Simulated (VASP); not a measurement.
YB2, 3 atoms in the cell. The structure is hexagonal, space group P6/mmm (No. 191). The conventional cell has a = 3.304 Å, b = 3.304 Å, c = 3.846 Å, α = 90.00°, β = 90.00°, γ = 120.00°. Y (site symmetry 6/mmm) is surrounded by 12 B at 2.71 Å. Around B (site symmetry -6m2) lie 3 B at 1.91 Å. 

```yaml
Program: VASP 6.6.1
Task: single point
Functional: PBE
Potentials_or_basis: VASP PAW PBE potentials, release 64 (Y_sv, B)
Cutoff: 520 eV
k_mesh: 6 × 6 × 4
Occupations: gaussian, width 0.1 eV
Spin: no spin polarisation
Dipole_correction: no
Further_INCAR_settings: ALGO = Normal; EDIFF = 1e-07; NBANDS = 16
```

Potentials or basis: VASP PAW PBE potentials, release 64 (Y_sv, B).

Launch:

```bash
$ cat potpaw_PBE.64/Y_sv/POTCAR potpaw_PBE.64/B/POTCAR > POTCAR
$ mpirun -np 1 vasp_std > vasp.out
```

Hardware: 1 thread of Intel(R) Xeon(R) Platinum 8488C (Sapphire Rapids), with other jobs on the host.

**Question.** How long does it take, and how much memory?

**Answer.** It took 14 s on 1 thread of Intel(R) Xeon(R) Platinum 8488C (Sapphire Rapids) (shared host), peak memory 0.17 GiB. Counts: scf iterations 14, k points 21.
